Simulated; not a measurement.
**Structures of GeP: which is lowest?**

Plane-wave DFT with scalar-relativistic PAW potentials, cutoff 420 eV, Γ-centred meshes chosen by cell and gap, Gaussian smearing with energies taken to zero width. Every cell was relaxed (cell and atoms) in a run of its own, within the symmetry of its start. Functional: PBEsol.

Relaxed structures (starts from databases or built by putting these elements on another compound's sites):
A. I4mm, 2 atoms in the computed cell, a = 3.525 Å, c = 5.627 Å; sites (symmetry × multiplicity) Ge 4mm × 2, P 4mm × 2; start: database
B. F-43m, 2 atoms in the computed cell, a = 5.607 Å; sites (symmetry × multiplicity) Ge -43m × 4, P -43m × 4; start: database
C. P6_3/mmc, 4 atoms in the computed cell, a = 4.248 Å, c = 5.079 Å; sites (symmetry × multiplicity) P -6m2 × 2, Ge -6m2 × 2; start: built

Question: Rank them by energy. Could pressure change the order?

Answer:
| structure | group | E − E(lowest) (meV/atom) | V (Å³/atom) | gap on mesh (eV) |
| --- | --- | --- | --- | --- |
| A | I4mm | 0.0 | 17.48 | 0.00 |
| C | P6_3/mmc | 81 | 19.84 | 0.00 |
| B | F-43m | 293 | 22.03 | 0.00 |

A is lowest, 81 meV/atom under C. The lowest is also the densest of these, so pressure wouldn't bring one of the others in at first order. Other structures may lie lower than all of these, and vibrations aren't counted.

Time and hardware: 3 timed runs behind this (PBEsol cell relaxation; inputs of 2 to 4 atoms) took 13 s to 9.4 min of wall time each, on 1 to 2 threads of Arm Neoverse V1 or Intel Xeon at 2.5 GHz (Skylake/Cascade Lake), where recorded. Some hosts were shared, so the times are rough. The program was a development build.
